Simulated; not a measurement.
# LiAu: trial inputs, part 2 of 2

The task: vary one input for LiAu at random, run each variation, and where one fails, undo its changes one group at a time.

DFT PBE, scalar-relativistic, plane waves, PAW for the reference; the trials change it, as their inputs show. The steps go on from the part before.

These settings were drawn at random to show what each does; none of the numbers is a converged property of the crystal.

The input of step 2, to which the differences refer:

```yaml
crystal:
  lattice:
    - [3.08394824, 0.0, 0.0]
    - [0.0, 3.08394824, 0.0]
    - [0.0, 0.0, 3.08394824]
  atoms:
    - { symbol: Li, position: [0.0, 0.0, 0.0] }
    - { symbol: Au, position: [0.5, 0.5, 0.5] }
basis:
  ecutwfc: 420
kpoints:
  mp_grid: { grid: [6, 6, 6] }
hamiltonian:
  xc: pbe
scf:
  occupations: { method: gaussian, width: 0.1 }
output:
  forces: true
  stress: true
  eigenvalues: true
```

## (7) Trial 4

input.yaml, as its differences from that of step 2:

```diff
@@ -9,3 +9,3 @@
 basis:
-  ecutwfc: 420
+  ecutwfc: "0.4 keV"
 kpoints:
@@ -15,3 +15,7 @@
 scf:
-  occupations: { method: gaussian, width: 0.1 }
+  occupations: { method: fermi_dirac, width: 0.13 }
+  mixing: { algorithm: msr1, ndim: 4, q_tf: 0.68 }
+  initial_density: { chi_scale: 0, normalization: atom }
+  max_iter: 80
+  convergence: { dr2_threshold: "1e-10 eV" }
 output:
```

Run with:

```
$ dft run input.yaml --threads 1 --pin off --max-ram 1331MiB --backend cpu --events-out ev --progress --plain --runs-dir out
```

Output:

```text
Error: YAML parse error: error: line 10 column 12: unknown unit factor `keV`
  --> <input>:10:12
   |
 8 |     - { symbol: Au, position: [0.5, 0.5, 0.5] }
 9 | basis:
10 |   ecutwfc: "0.4 keV"
   |            ^ unknown unit factor `keV`
11 | kpoints:
12 |   mp_grid: { grid: [6, 6, 6] }
   |
```

It took 0.05 s on 1 thread, shared host; peak memory 0.05 GiB.

The program refuses the input.

## (8) Trial 4, with the wavefunction cutoff set back

input.yaml, as its differences from that of step 7:

```diff
@@ -9,3 +9,3 @@
 basis:
-  ecutwfc: "0.4 keV"
+  ecutwfc: 420
 kpoints:
```

Run with:

```
$ dft run input.yaml --threads 1 --pin off --max-ram 1331MiB --backend cpu --events-out ev --progress --plain --runs-dir out
```

Output, cut to the lines that bear on the results:

```text
[...]
SCF converged after 9 iterations
Free energy (F): -13355.076636 eV
[...]
E sigma→0 (E₀):  -13355.060068 eV
Entropy (-TS):   -0.033135 eV (-16.567 meV/atom)
Fermi energy:    12.759440 eV
[...]
--- Forces (eV/Å), atoms counted from 1 ---
  atom   1  Li     0.00000000     0.00000000     0.00000000
  atom   2  Au     0.00000000     0.00000000    -0.00000000
[...]
--- Stress (GPa, compression-positive) ---
        3.500623       0.000000      -0.000000
       -0.000000       3.500623       0.000000
        0.000000       0.000000       3.500623
  P = ⅓ Tr σ = 3.5006 GPa (35.006 kbar)
--- Band table (eV; the first three rows and the last of 20) ---
  k-point 0: bands = ["-92.3867", "-43.8019", "-43.8019", "-43.8019", "-32.4595", "5.4248", "7.6392", "7.6392", "9.9779", "9.9779", "9.9779", "20.0898", "20.0898", "20.0898", "26.5973"]
[...]
```

Run time: 2.4 s. Hardware: 1 thread of an x86-64 CPU, shared host; peak memory 0.27 GiB.

The run converges in 9 SCF iterations on 20 irreducible k-points: energy 1.89 meV per atom below the reference, pressure 3.50 GPa, no gap on the mesh.

## (9) Trial 5

Input file input.yaml:

```yaml
crystal:
  lattice:
    - [3.08394824, 0.0, 0.0]
    - [0.0, 3.08394824, 0.0]
    - [0.0, 0.0, 3.08394824]
  atoms:
    - { symbol: Li, position: [0.0, 0.0, 0.0] }
    - { symbol: Au, position: [0.5, 0.5, 0.5] }
total_charge: 0.25
basis:
  ecutwfc: 390
kpoints:
  mp_grid: { kspacing: 1.2 }
hamiltonian:
  xc: pbe
  hubbard: { sites: [{ species: Au, l: d, u_eff: 6.8 }] }
scf:
  occupations: { method: fermi_dirac, width: 0.63 }
output:
  forces: true
  stress: true
  eigenvalues: true
md:
  timestep: 0.5
  n_steps: 3
  ensemble: nve
  temperature: 1200
  initial_velocities: maxwell_boltzmann
  seed: 92
```

Run with:

```
$ dft run input.yaml --threads 1 --pin off --max-ram 1331MiB --backend cpu --events-out ev --progress --plain --runs-dir out
```

Output, cut to the lines that bear on the results:

```text
Warning: md: disabling space-group detection — thermal motion breaks the input geometry's symmetry, so no spatial operation reduces the k-mesh or symmetrises the density; time reversal is kept, so that k and −k are solved as one point where they differ and the mesh holds both, and exact [...]
Warning: basis.ecutwfc = 390 eV is below the records' recommended 420 eV, and the density's cutoff is lower with it unless basis.ecutrho_ratio is high enough to keep the records' density cutoff: compare with a run at a higher cutoff
Warning: output.stress: scf.convergence.dr2_threshold = 1e-7 eV (the SCF's general default) is looser than the 2e-10 eV advised for a printed stress (1e-10 eV for each atom of the cell: 2). What an SCF threshold leaves in a stress goes as its square root, and in the free energy as the [...]
Warning: RAYON_NUM_THREADS=1 ignored (pool sized by the plan → 1); use --threads N
Li: projections on atomic orbitals take those of the free atom 1s2 2s1, of charge +0.00 (hamiltonian.pseudopotentials.projection_atoms); the dataset's partial waves leave at most 8.9e-11 of an orbital's norm unspanned inside its sphere
[...]
md step     2: t =     1.00 fs  T =  1195.2 K  F+E_penalty+E_count = -13356.20434679 eV  E_kin = 0.154498 eV  conserved = -13356.04984925 eV  P_inst = 27.8955 GPa  (4 SCF iters)
[...]
md step     3: t =     1.50 fs  T =  1189.3 K  F+E_penalty+E_count = -13356.20358208 eV  E_kin = 0.153732 eV  conserved = -13356.04985010 eV  P_inst = 27.9001 GPa  (4 SCF iters)
SCF converged after 4 iterations
Free energy (F): -13356.203582 eV
[...]
E sigma→0 (E₀):  -13355.717201 eV
Entropy (-TS):   -0.972761 eV (-486.381 meV/atom)
Fermi energy:    12.277841 eV
[...]
--- Forces (eV/Å), atoms counted from 1 ---
  atom   1  Li     0.04579299     0.05599835    -0.04873638
  atom   2  Au    -0.04569556    -0.05587994     0.04863305
[...]
--- Stress (GPa, compression-positive) ---
       26.782754       0.012862      -0.011196
        0.012862      26.777181      -0.013689
       -0.011196      -0.013689      26.781264
  P = ⅓ Tr σ = 26.7804 GPa (267.804 kbar)
--- Band table (eV; the first three rows and the last of 8) ---
  k-point 0: bands = ["-91.3759", "-42.8989", "-42.8987", "-42.8986", "-32.3574", "4.9246", "4.9246", "5.6387", "7.2613", "7.2620", "7.2621", "20.2613", "20.2616", "20.2620", "26.8503", "26.8511", "29.3161"]
[...]
Occupation matrices written to <dir>
--- MD trajectory: 3 steps, t = 0.0 → 1.5 fs ---
  final state: T = 1189.3 K   F+E_penalty+E_count = -13356.20358208 eV   E_kin = 0.153732 eV
  conserved energy: peak-to-peak 2.219e-6 eV (1.109e-6 eV/atom) over 1.5 fs
```

It took 7 s on 1 thread of an x86-64 CPU, shared host; peak memory 0.29 GiB.

The trajectory runs its 3 steps, with temperatures 1200, 1199, 1195, 1189 K; at its end: pressure 26.78 GPa (with the neutralising background of the charged cell), largest force 0.087 eV/Å, no gap on the mesh. It warns that the cutoff lies under the recommended one; that the count of filled bands differs between k-points. Under a U the state reached may not be the lowest.

## (10) Trial 6

Input file input.yaml:

```yaml
crystal:
  lattice:
    - [3.033793826, 0.0, 0.0]
    - [0.0, 3.033793826, 0.0]
    - [0.0, 0.0, 3.033793826]
  atoms:
    - { symbol: Li, position: [0.0, 0.0, 0.0], spin: -5.0 }
    - { symbol: Au, position: [0.5, 0.5, 0.5] }
basis:
  ecutwfc: 420
kpoints:
  mp_grid: { grid: [2, 2, 2] }
hamiltonian:
  xc: pbe
  dispersion: d3bj
scf:
  occupations: { method: gaussian, width: 0.095 }
  lower_state_search: "off"
output:
  forces: true
  stress: true
  eigenvalues: true
  populations: true
  dos: { method: smearing }
magnetization:
  spin_polarized: true
```

Run with:

```
$ dft run input.yaml --threads 1 --pin off --max-ram 1331MiB --backend cpu --events-out ev --progress --plain --runs-dir out
```

Output, cut to the lines that bear on the results:

```text
Warning: RAYON_NUM_THREADS=1 ignored (pool sized by the plan → 1); use --threads N
[...]
Pseudopotentials: kind: paw
Pseudopotential: Li, paw, valence charge 3, recommended cutoff 420 eV (normal), Li.paw
Pseudopotential: Au, paw, valence charge 19, recommended cutoff 420 eV (normal), Au.paw
Functional definition: PBE
[...]
Crystal: 2 atoms, lattice volume = 27.923 Å³
Basis set: ecut = 420 eV, 515 PW (Γ), exchange–correlation on 48×48×48 points (8 copies of the dense FFT grid, shifted against one another)
Bands: 18, of which v1, the nominal top of the filled ones, is band 11 counted from 1 (10 counted from 0)
Symmetry: 48 space group operations
Space group: Pm-3m (ITA 221), of the structure as read, at distance tolerance 3.0e-5 Å
Magnetic group: BNS 221.92 (UNI 1594), of the structure as read, at distance tolerance 3.0e-5 Å
k-points: 4 of 8
[...]
Starting moments: Σ|m| = 5 μB on 1 of 2 sites
[...]
Free energy (F): -13353.667375 eV
[...]
E sigma→0 (E₀):  -13353.658215 eV
Entropy (-TS):   -0.018319 eV (-9.159 meV/atom)
Fermi energy:    13.589426 eV
[...]
--- Forces (eV/Å), atoms counted from 1 ---
  atom   1  Li    -0.00000000    -0.00000000     0.00000000
  atom   2  Au     0.00000000     0.00000000     0.00000000
[...]
--- Stress (GPa, compression-positive) ---
       22.711646       0.000000       0.000000
        0.000000      22.711646       0.000000
        0.000000       0.000000      22.711646
  P = ⅓ Tr σ = 22.7116 GPa (227.116 kbar)
--- Band table (eV; the first three rows and the last of 8) ---
  k-point 0 ↑: bands = ["-90.9873", "-42.4716", "-42.4716", "-42.4716", "-31.3281", "6.1639", "8.5800", "8.5800", "11.1915", "11.1915", "11.1915", "21.2242", "21.2242", "21.2242", "28.1055", "28.1055", "30.9781", "35.1990"]
[...]
--- Löwdin populations: 2 sites ---
  site symbol       q [e]    m [muB]
     0     Li      2.9146    -0.0025
     1     Au     18.7958     0.0044
  spilling = 0.013163 (of n_electrons = 22.000000)
```

It took 2.3 s on 1 thread of an x86-64 CPU, shared host; peak memory 0.27 GiB.

The run converges in 13 SCF iterations on 4 irreducible k-points: pressure 22.71 GPa, no gap on the mesh, cell moment -0.25 μB. It warns that the starting moments were lost.

## (11) Results

The summary covers parts 1 to 2.

```
trial                                                                                            keys drawn  first outcome                 set back  last run, energy against the reference (per atom)  its CPU time
    1                                                                                     the outputs asked      converged                     none                                           0.00 meV         1.4 s
    2                                   the charge, the SCF limits, the search for lower states, the solver      converged                     none                                                n/a         2.7 s
    3                                                                   the Hubbard term, the spin settings        refused         the Hubbard term                                           0.00 meV         6.7 s
    4                                  the wavefunction cutoff, the SCF limits, the mixing, the occupations        refused  the wavefunction cutoff                                          -1.89 meV         2.2 s
    5        the Hubbard term, the charge, the wavefunction cutoff, the k-points, the occupations, the task      converged                     none                                                n/a         6.7 s
    6  the structure, the dispersion correction, the k-points, the occupations, the spin settings, the task      converged                     none                                                n/a         2.2 s
```

Of the 6 drawn inputs in this table 4 converged at once. Energies (at zero smearing) are compared only where functional, U, dispersion, potentials, charge, fields and number of atoms are the reference's. The inputs are trials, many of them unsound on purpose. Their numbers show the effect of the settings and aren't properties of the material.
